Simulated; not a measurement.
The following input was run with an electronic-structure code.

```yaml
crystal:
  lattice:
    - [6.3814038951, -2.9635013948, 0.0]
    - [6.3814038951, 2.9635013948, 0.0]
    - [-1.3650814808, 0.0, 4.8270863442]
  atoms:
    - { symbol: Co, position: [0.244981, 0.755019, 0.0] }
    - { symbol: Co, position: [0.504253, 0.495747, 0.5] }
    - { symbol: Co, position: [0.7462585, 0.2537415, 0.0] }
    - { symbol: Co, position: [0.0057535, 0.9942465, 0.5] }
    - { symbol: Pt, position: [0.499253, 0.00102, 0.497401] }
    - { symbol: Pt, position: [0.750752, 0.749656, 0.997989] }
    - { symbol: Pt, position: [0.99898, 0.500747, 0.502599] }
    - { symbol: Pt, position: [0.250344, 0.249248, 0.002011] }
    - { symbol: O, position: [0.1688, 0.655036, 0.612139] }
    - { symbol: O, position: [0.407875, 0.414359, 0.112735] }
    - { symbol: O, position: [0.662119, 0.161644, 0.609071] }
    - { symbol: O, position: [0.90748, 0.914478, 0.111016] }
    - { symbol: O, position: [0.344964, 0.8312, 0.387861] }
    - { symbol: O, position: [0.585641, 0.592125, 0.887265] }
    - { symbol: O, position: [0.838356, 0.337881, 0.390929] }
    - { symbol: O, position: [0.085522, 0.09252, 0.888984] }
basis:
  ecutwfc: 420
kpoints:
  mp_grid: { grid: [8, 8, 8] }
hamiltonian:
  xc: pbesol
scf:
  occupations: { method: gaussian, width: 0.1 }
output:
  forces: true
  stress: true
  eigenvalues: true
relax:
  adjacent_minimum: "off"
  f_tol: 0.01
  max_steps: 40
```

Launched with
```bash
dft run input.yaml --threads 4 --pin off --max-ram 10240MiB --backend cpu --events-out ev --progress --plain --runs-dir out
```

Level of theory: DFT PBEsol, scalar-relativistic, plane waves, PAW.

Part of what the program printed, abridged:

```
Warning: output.stress: scf.convergence.dr2_threshold = 1e-7 eV (the SCF's general default) is looser than the 1.6e-9 eV advised for a printed stress (1e-10 eV for each atom of the cell: 16). ...
Pseudopotentials: kind: paw
Pseudopotential: Co, paw, valence charge 17, recommended cutoff 420 eV (normal)
Pseudopotential: Pt, paw, valence charge 18, recommended cutoff 420 eV (normal)
Pseudopotential: O, paw, valence charge 6, recommended cutoff 420 eV (normal)
Functional definition: PBEsol
Crystal: 16 atoms, lattice volume = 182.573 Å³
Basis set: ecut = 420 eV, 3557 PW (Γ), exchange–correlation on 96×96×72 points (8 copies of the dense FFT grid, shifted against one another)
Bands: 113, of which v1, the nominal top of the filled ones, is band 94 counted from 1 (93 counted from 0)
Symmetry: 2 space group operations
Space group: C2 (ITA 5), of the structure as read, at distance tolerance 5.7e-5 Å
k-points: 150 of 512 (time reversal used)
Initial density: superposition of atomic densities (neutral atoms: chi_scale 0, normalization atom), corrected by the library's trained network
Initial wavefunctions: pseudopotential atomic-orbital guess
Functional: x = pbesol(κ = 0.804, μ = 0.12345679), c = pbesol(β = 0.046)
SCF iter   1: F=—  HF=-74385.579442 eV  |F-HF|=—  |Δ(HF+E_count)|=         —  Δρ=2.39e-2  dr2=1.17e0  ethr=1.77e-3  ⟨swp⟩=5.7  Hψ=58029  notcnv=0  defer=278
SCF iter   2: F=—  HF=-74385.464262 eV  |F-HF|=—  |Δ(HF+E_count)|=   1.15e-1  Δρ=1.18e-2  dr2=4.08e-1  ethr=6.25e-4  ⟨swp⟩=2.0  Hψ=20673  notcnv=0  defer=909
SCF iter   3: F=—  HF=-74385.430481 eV  |F-HF|=—  |Δ(HF+E_count)|=   3.38e-2  Δρ=2.13e-3  dr2=2.79e-2  ethr=2.17e-4  ⟨swp⟩=1.0  Hψ=15609  notcnv=0  defer=909
SCF iter   4: F=—  HF=-74385.428036 eV  |F-HF|=—  |Δ(HF+E_count)|=   2.45e-3  Δρ=1.09e-3  dr2=8.02e-3  ethr=1.49e-5  ⟨swp⟩=2.0  Hψ=16161  notcnv=0  defer=909
SCF iter   5: F=—  HF=-74385.427131 eV  |F-HF|=—  |Δ(HF+E_count)|=   9.05e-4  Δρ=4.19e-4  dr2=8.79e-4  ethr=4.27e-6  ⟨swp⟩=1.0  Hψ=15605  notcnv=0  defer=909
SCF iter   6: F=—  HF=-74385.427030 eV  |F-HF|=—  |Δ(HF+E_count)|=   1.01e-4  Δρ=2.46e-4  dr2=8.25e-5  ethr=4.67e-7  ⟨swp⟩=2.1  Hψ=20581  notcnv=0  defer=925
SCF iter   7: F=—  HF=-74385.427005 eV  |F-HF|=—  |Δ(HF+E_count)|=   2.45e-5  Δρ=9.05e-5  dr2=1.81e-5  ethr=4.39e-8  ⟨swp⟩=2.1  Hψ=28383  notcnv=0  defer=925
SCF iter   8: F=-74385.427003 eV  HF=-74385.427004 eV  |F-HF|=4.36e-7  |Δ(HF+E_count)|=   1.56e-6  Δρ=3.38e-5  dr2=6.18e-7  ethr=1.33e-9  ⟨swp⟩=8.7  Hψ=72518  notcnv=0
SCF 1 converged in 8 iterations: F = -74385.427003 eV  dr2 = 6.18e-7
relax step   1: F+E_penalty+E_count = -74385.42700340 eV  Δ(F+E_penalty+E_count) = +0.000e0 eV  max|allowed force component| = 1.984e0 eV/Å  Δτ_max = 0.0000 Å  (8 SCF iters, dr2 threshold 2.50e-6 eV, accepted)
Initial density: handed on by an earlier stage of this run
Initial wavefunctions: those handed on with the density
SCF iter   1: F=—  HF=-74386.051490 eV  |F-HF|=—  |Δ(HF+E_count)|=         —  Δρ=2.40e-2  dr2=1.23e0  ethr=6.53e-4  ⟨swp⟩=1.0  Hψ=52178  notcnv=0  defer=1325
SCF iter   2: F=—  HF=-74385.988305 eV  |F-HF|=—  |Δ(HF+E_count)|=   6.32e-2  Δρ=1.08e-2  dr2=3.85e-1  ethr=6.53e-4  ⟨swp⟩=2.0  Hψ=17084  notcnv=0  defer=1325
SCF iter   3: F=—  HF=-74385.958853 eV  |F-HF|=—  |Δ(HF+E_count)|=   2.95e-2  Δρ=2.13e-3  dr2=4.35e-2  ethr=2.05e-4  ⟨swp⟩=1.3  Hψ=15953  notcnv=0  defer=1325
SCF iter   4: F=—  HF=-74385.954099 eV  |F-HF|=—  |Δ(HF+E_count)|=   4.75e-3  Δρ=1.31e-3  dr2=6.35e-3  ethr=2.32e-5  ⟨swp⟩=1.3  Hψ=19587  notcnv=0  defer=1323
SCF iter   5: F=—  HF=-74385.952658 eV  |F-HF|=—  |Δ(HF+E_count)|=   1.44e-3  Δρ=6.36e-4  dr2=6.92e-4  ethr=3.38e-6  ⟨swp⟩=2.1  Hψ=23118  notcnv=0  defer=1323
SCF iter   6: F=—  HF=-74385.952528 eV  |F-HF|=—  |Δ(HF+E_count)|=   1.30e-4  Δρ=3.22e-4  dr2=2.39e-4  ethr=3.68e-7  ⟨swp⟩=2.5  Hψ=28311  notcnv=0  defer=1323
SCF iter   7: F=—  HF=-74385.952515 eV  |F-HF|=—  |Δ(HF+E_count)|=   1.27e-5  Δρ=1.34e-4  dr2=1.86e-5  ethr=5.32e-8  ⟨swp⟩=8.9  Hψ=68710  notcnv=0
SCF iter   8: F=-74385.952513 eV  HF=-74385.952514 eV  |F-HF|=3.38e-7  |Δ(HF+E_count)|=   1.68e-6  Δρ=3.33e-5  dr2=1.09e-6  ethr=9.88e-9  ⟨swp⟩=4.0  Hψ=53247  notcnv=0
SCF 2 converged in 8 iterations: F = -74385.952513 eV  dr2 = 1.09e-6
relax step   2: F+E_penalty+E_count = -74385.95251347 eV  Δ(F+E_penalty+E_count) = -5.255e-1 eV  max|allowed force component| = 1.084e0 eV/Å  Δτ_max = 0.0543 Å  (8 SCF iters, dr2 threshold 1.00e-4 eV, accepted)
SCF iter   1: F=—  HF=-74386.325334 eV  |F-HF|=—  |Δ(HF+E_count)|=         —  Δρ=2.50e-2  dr2=1.60e0  ethr=8.44e-4  ⟨swp⟩=1.0  Hψ=52250  notcnv=0  defer=1323
SCF iter   2: F=—  HF=-74386.239459 eV  |F-HF|=—  |Δ(HF+E_count)|=   8.59e-2  Δρ=1.09e-2  dr2=5.06e-1  ethr=8.44e-4  ⟨swp⟩=2.0  Hψ=16928  notcnv=0  defer=1323
SCF iter   3: F=—  HF=-74386.199767 eV  |F-HF|=—  |Δ(HF+E_count)|=   3.97e-2  Δρ=2.33e-3  dr2=5.77e-2  ethr=2.69e-4  ⟨swp⟩=1.2  Hψ=16037  notcnv=0  defer=1319
SCF iter   4: F=—  HF=-74386.193249 eV  |F-HF|=—  |Δ(HF+E_count)|=   6.52e-3  Δρ=1.42e-3  dr2=7.50e-3  ethr=3.07e-5  ⟨swp⟩=1.3  Hψ=19407  notcnv=0  defer=1329
SCF iter   5: F=—  HF=-74386.191486 eV  |F-HF|=—  |Δ(HF+E_count)|=   1.76e-3  Δρ=6.07e-4  dr2=7.38e-4  ethr=3.99e-6  ⟨swp⟩=2.0  Hψ=22906  notcnv=0  defer=1329
SCF iter   6: F=—  HF=-74386.191374 eV  |F-HF|=—  |Δ(HF+E_count)|=   1.11e-4  Δρ=3.29e-4  dr2=2.28e-4  ethr=3.92e-7  ⟨swp⟩=2.3  Hψ=26037  notcnv=0  defer=1329
SCF iter   7: F=—  HF=-74386.191366 eV  |F-HF|=—  |Δ(HF+E_count)|=   8.52e-6  Δρ=1.41e-4  dr2=2.66e-5  ethr=3.90e-8  ⟨swp⟩=8.8  Hψ=70434  notcnv=0
SCF iter   8: F=-74386.191364 eV  HF=-74386.191364 eV  |F-HF|=8.84e-8  |Δ(HF+E_count)|=   1.48e-6  Δρ=2.65e-5  dr2=9.32e-7  ethr=1.42e-8  ⟨swp⟩=4.0  Hψ=53218  notcnv=0
SCF 3 converged in 8 iterations: F = -74386.191364 eV  dr2 = 9.32e-7
relax step   3: F+E_penalty+E_count = -74386.19136439 eV  Δ(F+E_penalty+E_count) = -2.389e-1 eV  max|allowed force component| = 7.971e-2 eV/Å  Δτ_max = 0.0610 Å  (8 SCF iters, dr2 threshold 7.34e-5 eV, accepted)
SCF iter   1: F=—  HF=-74386.193837 eV  |F-HF|=—  |Δ(HF+E_count)|=         —  Δρ=2.32e-3  dr2=1.47e-2  ethr=6.35e-5  ⟨swp⟩=1.1  Hψ=20819  notcnv=0  defer=538
SCF iter   2: F=—  HF=-74386.193165 eV  |F-HF|=—  |Δ(HF+E_count)|=   6.71e-4  Δρ=1.01e-3  dr2=4.43e-3  ethr=7.80e-6  ⟨swp⟩=1.0  Hψ=19500  notcnv=0  defer=540
SCF iter   3: F=—  HF=-74386.192868 eV  |F-HF|=—  |Δ(HF+E_count)|=   2.97e-4  Δρ=2.16e-4  dr2=4.92e-4  ethr=2.35e-6  ⟨swp⟩=1.0  Hψ=15619  notcnv=0  defer=540
SCF iter   4: F=—  HF=-74386.192824 eV  |F-HF|=—  |Δ(HF+E_count)|=   4.42e-5  Δρ=1.15e-4  dr2=5.33e-5  ethr=2.62e-7  ⟨swp⟩=1.2  Hψ=15688  notcnv=0  defer=540
SCF iter   5: F=—  HF=-74386.192945 eV  |F-HF|=—  |Δ(HF+E_count)|=   1.21e-4  Δρ=4.85e-5  dr2=4.04e-6  ethr=2.84e-8  ⟨swp⟩=2.1  Hψ=22531  notcnv=0  defer=540
SCF iter   6: F=—  HF=-74386.192944 eV  |F-HF|=—  |Δ(HF+E_count)|=   4.98e-7  Δρ=2.99e-5  dr2=1.73e-6  ethr=2.15e-9  ⟨swp⟩=2.0  Hψ=29050  notcnv=0  defer=540
SCF iter   7: F=-74386.192944 eV  HF=-74386.192944 eV  |F-HF|=4.21e-8  |Δ(HF+E_count)|=   1.15e-7  Δρ=8.56e-6  dr2=6.58e-8  ethr=2.11e-10  ⟨swp⟩=7.7  Hψ=68364  notcnv=0
SCF 4 converged in 7 iterations: F = -74386.192944 eV  dr2 = 6.58e-8
relax step   4: F+E_penalty+E_count = -74386.19294418 eV  Δ(F+E_penalty+E_count) = -1.580e-3 eV  max|allowed force component| = 1.579e-3 eV/Å  Δτ_max = 0.0056 Å  (7 SCF iters, dr2 threshold 3.97e-7 eV, accepted)
SCF iter   1: F=—  HF=-74386.192916 eV  |F-HF|=—  |Δ(HF+E_count)|=         —  Δρ=8.47e-6  dr2=6.58e-8  ethr=3.53e-11  ⟨swp⟩=1.0  Hψ=40200  notcnv=0
SCF iter   2: F=-74386.192944 eV  HF=-74386.192944 eV  |F-HF|=2.46e-9  |Δ(HF+E_count)|=   2.85e-5  Δρ=3.25e-6  dr2=1.90e-8  ethr=3.50e-11  ⟨swp⟩=2.1  Hψ=29128  notcnv=0
SCF iter   3: F=-74386.192944 eV  HF=-74386.192944 eV  |F-HF|=2.23e-9  |Δ(HF+E_count)|=   2.47e-9  Δρ=1.59e-6  dr2=7.50e-9  ethr=1.01e-11  ⟨swp⟩=1.0  Hψ=15614  notcnv=0
SCF iter   4: F=-74386.192944 eV  HF=-74386.192944 eV  |F-HF|=9.31e-10  |Δ(HF+E_count)|=  3.49e-10  Δρ=5.48e-7  dr2=1.15e-9  ethr=3.99e-12  ⟨swp⟩=2.0  Hψ=21899  notcnv=0
SCF iter   5: F=-74386.192944 eV  HF=-74386.192944 eV  |F-HF|=7.86e-10  |Δ(HF+E_count)|=  8.73e-11  Δρ=4.37e-7  dr2=8.71e-10  ethr=1.00e-12  ⟨swp⟩=1.0  Hψ=15675  notcnv=0
SCF iter   6: F=-74386.192944 eV  HF=-74386.192944 eV  |F-HF|=7.28e-11  |Δ(HF+E_count)|=  7.28e-11  Δρ=2.25e-7  dr2=7.40e-11  ethr=1.00e-12  ⟨swp⟩=1.0  Hψ=33162  notcnv=0
SCF 5 converged in 6 iterations: F = -74386.192944 eV  dr2 = 7.40e-11
relax step   5: F+E_penalty+E_count = -74386.19294422 eV  Δ(F+E_penalty+E_count) = -3.788e-8 eV  max|allowed force component| = 1.579e-3 eV/Å  Δτ_max = 0.0000 Å  (6 SCF iters, accepted)
SCF converged after 6 iterations
Free energy (F): -74386.192944 eV
Harris-Foulkes:  -74386.192944 eV  (|F-HF|=7.28e-11)
Internal energy: -74386.172761 eV  (E = F + TS)
E sigma→0 (E₀):  -74386.182853 eV
Entropy (-TS):   -0.020183 eV (-1.261 meV/atom)
Fermi energy:    13.940556 eV
--- Per-component energies (eV) ---
  E_band       = -2286.648892
  E_kinetic    = 5703.381393
  E_local      = -23975.359466  (includes V_loc(G=0)·N_el)
  E_nonlocal   = 3026.489483
  E_hartree    = 9535.401376
  E_xc         = -2231.098429
  E_vxc        = -2744.065162  (∫ρ·V_xc dr)
  E_paw        = -44398.341590  (= ΣΔE_a)
  E_vpaw       = -3367.918336  (= ΣTr[D̂ρ^β])
  E_aug_tail   = 0.020004  (compensation charges beyond the density's cutoff)
  E_ewald      = -22048.849437
  E_core_change = 2.183905  (= ΣΔE_core)
  E_smearing   = -0.020183  (= −TS)
--- Forces (eV/Å), atoms counted from 1 ---
  atom   1  Co     0.00000000     0.00059027     0.00000000
  atom   2  Co     0.00000000     0.00018569     0.00000000
  atom   3  Co     0.00000000     0.00064088     0.00000000
  atom   4  Co     0.00000000     0.00045563     0.00000000
  atom   5  Pt    -0.00022544     0.00054328     0.00011675
  atom   6  Pt     0.00048717     0.00157921     0.00017972
  atom   7  Pt     0.00022544     0.00054328    -0.00011675
  atom   8  Pt    -0.00048717     0.00157921    -0.00017972
  atom   9  O      0.00022716    -0.00014738    -0.00051435
  atom  10  O      0.00007582    -0.00100184    -0.00080648
  atom  11  O      0.00021636    -0.00068077    -0.00057386
  atom  12  O      0.00020536    -0.00122877    -0.00103270
  atom  13  O     -0.00022716    -0.00014738     0.00051435
  atom  14  O     -0.00007582    -0.00100184     0.00080648
  atom  15  O     -0.00021636    -0.00068077     0.00057386
  atom  16  O     -0.00020536    -0.00122877     0.00103270
--- Stress (GPa, compression-positive) ---
      -29.865969       0.000000      -1.720160
        0.000000     -24.004892       0.000000
       -1.720160       0.000000     -20.560442
  P = ⅓ Tr σ = -24.8104 GPa (-248.104 kbar)
--- Band table (eV; the first three rows and the last of 150) ---
  k-point 0: bands = ["-84.4187", "-84.4097", "-84.4097", "-84.4085", "-81.1682", "-81.1641", "-81.1641", "-81.1636", "-44.6350", "-44.6304", "-44.6304", "-44.6081", "-44.6081", "-44.6071", "-44.5938", "-44.5879", "-44.5325", "-44.5295", "-44.5282", "-44.5281", "-38.9284", "-38.9073", "-38.9073", "-38.9051", "-38.5032", "-38.4397", "-38.4397", "-38.3945", "-38.3945", "-38.3532", "-38.3047", "-38.2996", "-6.5889", "-5.2325", "-5.2325", "-5.2083", "-5.1031", "-5.1031", "-5.0357", "-4.9345", "5.3237", "5.9803", "6.6832", "6.6834", "7.0205", "7.0206", "7.3373", "7.6491", "7.7778", "8.1323", "8.1919", "8.2842", "8.2842", "8.3416", "8.3418", "8.4766", "8.4914", "8.4916", "9.0889", "9.0890", "9.195 ...
  k-point 1: bands = ["-84.4183", "-84.4097", "-84.4097", "-84.4089", "-81.1680", "-81.1641", "-81.1641", "-81.1638", "-44.6331", "-44.6322", "-44.6322", "-44.6066", "-44.6063", "-44.6063", "-44.5943", "-44.5896", "-44.5325", "-44.5297", "-44.5281", "-44.5281", "-38.9275", "-38.9073", "-38.9073", "-38.9060", "-38.4957", "-38.4509", "-38.4509", "-38.3833", "-38.3832", "-38.3511", "-38.3123", "-38.3016", "-6.5464", "-5.2995", "-5.2321", "-5.2320", "-5.1017", "-5.1017", "-5.0004", "-4.9341", "5.3903", "6.0469", "6.5160", "6.5162", "7.1035", "7.1036", "7.3506", "7.6094", "7.8802", "8.0458", "8.0459", "8.0622", "8.1512", "8.4766", "8.4997", "8.4998", "8.6863", "8.6863", "9.1476", "9.1477", "9.231 ...
  k-point 2: bands = ["-84.4172", "-84.4100", "-84.4097", "-84.4097", "-81.1675", "-81.1643", "-81.1641", "-81.1641", "-44.6358", "-44.6358", "-44.6278", "-44.6052", "-44.6028", "-44.6028", "-44.5958", "-44.5943", "-44.5326", "-44.5303", "-44.5281", "-44.5281", "-38.9250", "-38.9085", "-38.9073", "-38.9073", "-38.4744", "-38.4687", "-38.4687", "-38.3653", "-38.3652", "-38.3454", "-38.3341", "-38.3075", "-6.4231", "-5.4935", "-5.2312", "-5.2311", "-5.0982", "-5.0982", "-4.9614", "-4.9330", "5.5752", "6.1843", "6.2451", "6.2451", "7.2124", "7.2125", "7.3491", "7.6131", "7.7716", "7.8500", "7.8501", "8.1768", "8.2043", "8.4671", "8.5251", "8.5252", "9.0638", "9.0638", "9.3003", "9.3004", "9.319 ...
  k-point 149: bands = ["-84.4136", "-84.4136", "-84.4097", "-84.4097", "-81.1659", "-81.1659", "-81.1641", "-81.1641", "-44.6398", "-44.6398", "-44.6107", "-44.6106", "-44.6005", "-44.6005", "-44.5988", "-44.5988", "-44.5319", "-44.5318", "-44.5280", "-44.5280", "-38.9168", "-38.9167", "-38.9074", "-38.9073", "-38.4864", "-38.4864", "-38.4046", "-38.4045", "-38.3473", "-38.3472", "-38.3264", "-38.3264", "-5.8978", "-5.8978", "-5.2984", "-5.2984", "-5.0615", "-5.0614", "-5.0187", "-5.0186", "6.4686", "6.4686", "6.5497", "6.5498", "6.5714", "6.5714", "7.2860", "7.2860", "8.0068", "8.0068", "8.3645", "8.3646", "8.5051", "8.5051", "8.7370", "8.7371", "8.7932", "8.7933", "9.0923", "9.0924", "9.1 ...
--- Relaxed structure (5 steps of the walk, 5 accepted, 0 SCFs on fresh bases) ---
  F+E_penalty+E_count = -74386.19294422 eV   max|allowed force component| = 1.579e-3 eV/Å
  atoms:
    - { symbol: Co, position: [0.25007707, 0.74992292, 0.0] }
    - { symbol: Co, position: [0.50007796, 0.49992203, 0.5] }
    - { symbol: Co, position: [0.75007764, 0.24992235, 0.0] }
    - { symbol: Co, position: [7.94260581e-5, 0.99992057, 0.5] }
    - { symbol: Pt, position: [0.50009407, -9.18357755e-5, 0.49999574] }
    - { symbol: Pt, position: [0.75010889, 0.74988514, 0.99999879] }
    - { symbol: Pt, position: [1.00009183, 0.49990592, 0.50000425] }
    - { symbol: Pt, position: [0.25011485, 0.24989110, 1.20606225e-6] }
    - { symbol: O, position: [0.16937030, 0.66920843, 0.61073322] }
    - { symbol: O, position: [0.41936811, 0.41921590, 0.11073716] }
    - { symbol: O, position: [0.66936460, 0.16921553, 0.61073177] }
    - { symbol: O, position: [0.91936367, 0.91921659, 0.11074007] }
    - { symbol: O, position: [0.33079156, 0.83062969, 0.38926677] }
    - { symbol: O, position: [0.58078409, 0.58063188, 0.88926283] }
    - { symbol: O, position: [0.83078446, 0.33063539, 0.38926822] }
    - { symbol: O, position: [0.08078340, 0.08063632, 0.88925992] }
```

The relaxation met its thresholds.

The run took 3.7 min on 4 threads of Intel(R) Xeon(R) 6975P-C (Granite Rapids), with other jobs on the host, peak memory 2.4 GiB.

Spin–orbit coupling is left out, which can shift energies with elements as heavy as these.